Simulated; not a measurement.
Relaxing Ni

All numbers below come from an electronic-structure code, DFT PBE, scalar-relativistic, plane waves, PAW. Cutoff 420 eV, Γ-centred k mesh, Gaussian smearing, collinear spin, first started from parallel moments.

This is the end of a relaxation of cell and atoms.

```xyz
1
Lattice="-1.4005 1.4005 1.4005 1.4005 -1.4005 1.4005 1.4005 1.4005 -1.4005" Properties=species:S:1:pos:R:3 pbc="T T T"
Ni    0.0000    0.0000    0.0000
```

Energies count from the standard state of Ni at the same level.

(1) What space group does it have?

(2) How far above the standard state of Ni does it lie?

(3) Is it a metal?

(4) What net moment does it keep?

## Answers

(1) Im-3m (No. 229). Conventional cell: a = 2.801 Å. Ni has 8 Ni at 2.43 Å and 6 Ni at 2.80 Å.

(2) 0.10 eV/atom.

(3) Yes, bands cross the Fermi level on the 28×28×28 mesh.

(4) 0.57 μB per atom, with site moments up to 0.60 μB.

The final run used a 28×28×28 mesh on its 1-atom cell and 0.10 eV smearing. The k mesh leaves about 4 meV/atom of noise in metals.

This bcc form isn't the element's structure at ambient conditions.

Run times: 4 timed runs behind this took 1.7 to 56 s of wall time each, on one thread (processor not recorded). For example: PBE single point, 1.7 s; PBE cell relaxation (2 runs), 3.5 to 56 s each. This isn't a like-for-like benchmark. The program was a development build.
